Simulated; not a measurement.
Take a crystal in which Sc has been replaced by In on all its sites, with the cell rescaled by a rough guess (in some cases also distorted within its space group) and nothing relaxed:

```
In F
1.0
     3.70086    0.00000    0.00000
     0.00000    3.70086    0.00000
     0.00000    0.00000    3.70086
In F
1 3
Direct
  0.00000 0.00000 0.00000
  0.50000 0.00000 0.00000
  0.00000 0.50000 0.00000
  0.00000 0.00000 0.50000
```

Theory: DFT PBE, scalar-relativistic, plane waves, PAW.

Settings: cutoff 420 eV, Γ-centred mesh 6×6×6 on the computed 4-atom cell, Gaussian smearing of 0.02 eV; no spin polarisation.

(1) Will this cell want to expand or contract, and how hard?

(2) Is it a metal on this mesh?

(3) What is its energy against the elements in their standard states?

Answers

(1) The pressure is 74.5 GPa (positive in compression), so the cell would expand.

(2) No: the gap is 5.10 eV, the least direct gap 8.00 eV.

(3) -1.546 eV/atom at this unrelaxed geometry, with the elements in the same functional.

Run times: 3 timed runs behind this needed 3.8 to 31 s of wall time each, on one thread (processor not recorded). Of these: PBE single point, 5.6 s. The program was a development build.
